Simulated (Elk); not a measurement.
# HoPd3: Fourier components of the all-electron density

```
Ho Pd
1.0
     4.07910    0.00000    0.00000
     0.00000    4.07910    0.00000
     0.00000    0.00000    4.07910
Ho Pd
1 3
Direct
  0.00000 0.00000 0.00000
  0.50000 0.00000 0.50000
  0.00000 0.50000 0.50000
  0.50000 0.50000 0.00000
```

Atom numbers follow the list: Ho1, Pd2, Pd3, Pd4.

The cell is the one relaxed in the Materials Project (mp-1979), not relaxed further here; entries there can be hypothetical.

Semilocal functionals without a Hubbard term describe localised f shells poorly; where the shell is localised, the real material differs.

Runs of this kind can end on a higher state of the open shell or of the magnetic order, so this needn't be the ground state of the method.

Spin–orbit coupling is left out, though it moves levels of the heavy atoms by tenths of an eV or more.

Computed with DFT, PBE, all-electron APW+lo, Dirac cores, scalar-relativistic bands (Elk 11.2.3 with local patches).

The runs use a Γ-centred 8×8×8 k mesh, Fermi–Dirac smearing of 0.0272 eV, R·Kmax = 8 on the mean sphere radius, lmax = 10, spin-polarised from start moments Ho1 up, ending with a cell moment of 3.93 μB; no run of a second program bears this one out, and levels, gaps and moments can depend on Elk's basis and start.

|F| is in electrons for the cell listed above (4 atoms), for atoms at rest (no thermal factor, no anomalous dispersion); h k l refer to that cell's reciprocal vectors, one member of each set of equal d and |F|.

Q: List the first reflections with d and |F|.

A: 
| h k l | count | d (Å) | sin θ/λ (1/Å) | F modulus (e) |
| --- | --- | --- | --- | --- |
| 0 1 0 | 6 | 4.0791 | 0.123 | 19.49 |
| 0 1 -1 | 12 | 2.8844 | 0.173 | 18.99 |
| 1 -1 -1 | 8 | 2.3551 | 0.212 | 163.50 |
| 2 0 0 | 6 | 2.0396 | 0.245 | 155.57 |
| 1 0 2 | 24 | 1.8242 | 0.274 | 17.94 |
| 2 -1 -1 | 24 | 1.6653 | 0.300 | 17.63 |
| 2 -2 0 | 12 | 1.4422 | 0.347 | 133.85 |
| 2 1 -2 | 24 | 1.3597 | 0.368 | 16.46 |
| 3 0 0 | 6 | 1.3597 | 0.368 | 16.47 |
| 3 0 1 | 24 | 1.2899 | 0.388 | 16.06 |
| 3 1 -1 | 24 | 1.2299 | 0.407 | 123.02 |
| 2 2 2 | 8 | 1.1775 | 0.425 | 120.09 |
| 0 2 3 | 24 | 1.1313 | 0.442 | 15.09 |
| 2 -3 -1 | 48 | 1.0902 | 0.459 | 14.83 |
| 0 0 4 | 6 | 1.0198 | 0.490 | 110.35 |
| 0 4 -1 | 24 | 0.9893 | 0.505 | 13.99 |
| 3 2 2 | 24 | 0.9893 | 0.505 | 14.05 |
| 3 3 0 | 12 | 0.9615 | 0.520 | 13.84 |
| 1 1 -4 | 24 | 0.9615 | 0.520 | 13.74 |
| 3 1 -3 | 24 | 0.9358 | 0.534 | 104.66 |
| 4 2 0 | 24 | 0.9121 | 0.548 | 103.00 |
| 4 -1 -2 | 48 | 0.8901 | 0.562 | 13.09 |
| 2 3 -3 | 24 | 0.8697 | 0.575 | 12.93 |
| 2 -2 4 | 24 | 0.8326 | 0.600 | 97.28 |
| 4 3 0 | 24 | 0.8158 | 0.613 | 12.09 |
| 0 0 5 | 6 | 0.8158 | 0.613 | 12.15 |
| 4 3 -1 | 48 | 0.8000 | 0.625 | 11.92 |
| 1 -5 0 | 24 | 0.8000 | 0.625 | 11.96 |
| 3 -3 3 | 8 | 0.7850 | 0.637 | 93.71 |
| 1 -5 1 | 24 | 0.7850 | 0.637 | 93.65 |

Q: What is F(000)?

A: The number of electrons in the cell, 205.

Time and hardware: the Elk run behind this (4 atoms in its input) took 11 min of wall time on one thread (processor not recorded).
